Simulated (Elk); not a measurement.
**PbSe (Clausthalite): optical spectrum with PBE**

**Experimental background.**

A printed reference work, monograph reports, for a bulk crystal of PbSe at 300 K: band gap 0.28 eV (direct).

The system is PbSe (Clausthalite).

```xyz
2
Lattice="0.0000 3.0606 3.0606 3.0606 0.0000 3.0606 3.0606 3.0606 0.0000" Properties=species:S:1:pos:R:3 pbc="T T T"
Pb    0.0000    0.0000    0.0000
Se    3.0606    3.0606    3.0606
```

| Item | Value |
| --- | --- |
| Program | Elk 11.2.3 (patched build) |
| Task | optical spectrum |
| Functional | PBE |
| Potentials or basis | APW+lo with conduction local orbitals |
| rgkmax | 8 |
| k mesh | 8 × 8 × 8 |
| Occupations | fermi-dirac, width 0.2 eV |
| Spin | no spin polarisation |
| Offset of the k mesh (vkloff) | [0.25, 0.5, 0.625] |
| tasks | [0, 120, 121] |
| Muffin-tin radii | Pb 2.8, Se 2.4 bohr |
| gmaxvr | 14 |
| lmaxapw | 9 |
| lmaxo | 8 |
| nrmtscf | 1.5 |
| lorbcnd | yes |
| nempty | 12 |
| epspot | 1e-06 |
| epsengy | 1e-05 |
| maxscl | 120 |
| wplot | 120,100,0,0,0.6 |
| optcomp | [[1, 1], [2, 2], [3, 3]] |

```json
{"Band gap on the k mesh": "0.77 eV, direct"}
```

Levels at points of the mesh, in eV from the valence-band top:
| k point | band 11 | band 12 | band 13 | band 14 | band 15 | band 16 | band 17 | band 18 | band 19 |
| --- | --- | --- | --- | --- | --- | --- | --- | --- | --- |
| (0.03, 0.06, 0.08) | -13.34 | -6.21 | -1.71 | -1.67 | -1.48 | 4.33 | 4.78 | 4.86 | 6.52 |

Dielectric function (mean over the directions given):
| energy (eV) | real part | imaginary part |
| --- | --- | --- |
| 0.27 | 22.40 | 0.65 |
| 0.68 | 24.46 | 2.90 |
| 1.09 | 24.67 | 6.97 |
| 1.50 | 26.56 | 11.22 |
| 1.90 | 26.80 | 19.91 |
| 2.31 | 17.96 | 34.67 |
| 2.72 | -2.45 | 31.61 |
| 3.13 | -6.84 | 20.46 |
| 3.54 | -8.21 | 15.10 |
| 3.95 | -7.96 | 9.18 |
| 4.35 | -6.08 | 6.43 |
| 4.76 | -4.58 | 4.72 |
| 5.17 | -3.29 | 3.67 |
| 5.58 | -2.14 | 3.28 |
| 5.99 | -1.53 | 2.91 |
| 6.39 | -0.68 | 2.87 |
| 6.80 | -0.48 | 3.36 |
| 7.21 | -0.64 | 3.11 |
| 7.62 | -0.20 | 3.36 |
| 8.03 | -0.78 | 3.77 |
| 8.44 | -1.39 | 3.09 |
| 8.84 | -1.29 | 2.47 |
| 9.25 | -0.90 | 2.38 |
| 9.66 | -1.03 | 2.22 |
| 10.07 | -1.02 | 1.96 |
| 10.48 | -0.94 | 1.78 |
| 10.88 | -0.88 | 1.56 |
| 11.29 | -0.82 | 1.47 |
| 11.70 | -0.79 | 1.30 |
| 12.11 | -0.72 | 1.15 |
| 12.52 | -0.65 | 0.99 |
| 12.93 | -0.56 | 0.89 |
| 13.33 | -0.53 | 0.75 |
| 13.74 | -0.42 | 0.58 |
| 14.15 | -0.24 | 0.49 |
| 14.56 | -0.13 | 0.46 |
| 14.97 | -0.04 | 0.41 |
| 15.37 | 0.07 | 0.36 |
| 15.78 | 0.18 | 0.38 |
| 16.19 | 0.22 | 0.36 |

It took 4.9 min on 4 threads of Arm Neoverse N1, on a shared host, peak memory 0.33 GiB.

Measured gap of PbSe: 0.28 eV (direct; 300 K; a printed reference work, monograph). This calculation gives 0.77 eV (+0.49 eV). 2 values of this kind are on record (0.15 to 0.28 eV); this one was drawn at random. Spin-orbit coupling on Pb, Se is left out. The value is that of PBE on a finite k mesh, which can miss the band edges, without temperature or zero-point motion.

Caveat: the basis isn't converged for spectra; spectra need much finer meshes, so this one isn't converged; independent-particle spectra lack excitons; spin-orbit coupling is left out, which as a rule narrows the gap of such compounds by several tenths of an eV; some core charge leaks from the spheres.
